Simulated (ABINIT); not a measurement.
YSi:

```
CELL_PARAMETERS angstrom
2.14330 -5.28377 0.00000
2.14330 5.28377 0.00000
0.00000 0.00000 3.83365
ATOMIC_POSITIONS crystal
Y 0.85937 0.14063 0.25000
Y 0.14063 0.85937 0.75000
Si 0.57552 0.42448 0.25000
Si 0.42448 0.57552 0.75000
```

The cell is a database's computed one.

Base run:

```yaml
Program: ABINIT 10.8.3 (patched build)
Functional: SOGGA
Potentials_or_basis: JTH PAW PBE v2.0
Cutoff: 435 eV
k_mesh: 7 × 7 × 7
Occupations: fermi-dirac, width 0.05 eV
Spin: no spin polarisation
```

Its results: band gap on the k mesh none (metal or under the smearing width); pressure -3.5 GPa; largest force 0.080 eV/Å.

Problem. The run is repeated on the same cell with these changes: functional from SOGGA to rPW86PBE. What comes out?

Solution. Band gap on the k mesh none (metal or under the smearing width); pressure 2.1 GPa; largest force 0.077 eV/Å.

Caveats: the PAW data sets were made with another functional, which shifts forces and pressure a little.

Wall times with 4 atoms in the input: SOGGA band structure, 7.8 min; rPW86PBE band structure, 8.7 min. They ran on one thread of Arm Neoverse V1. Launch command: `abinit run.abi > log 2>&1`. Each time covers all that its run computed. The hosts were shared with other jobs, which can slow a run.
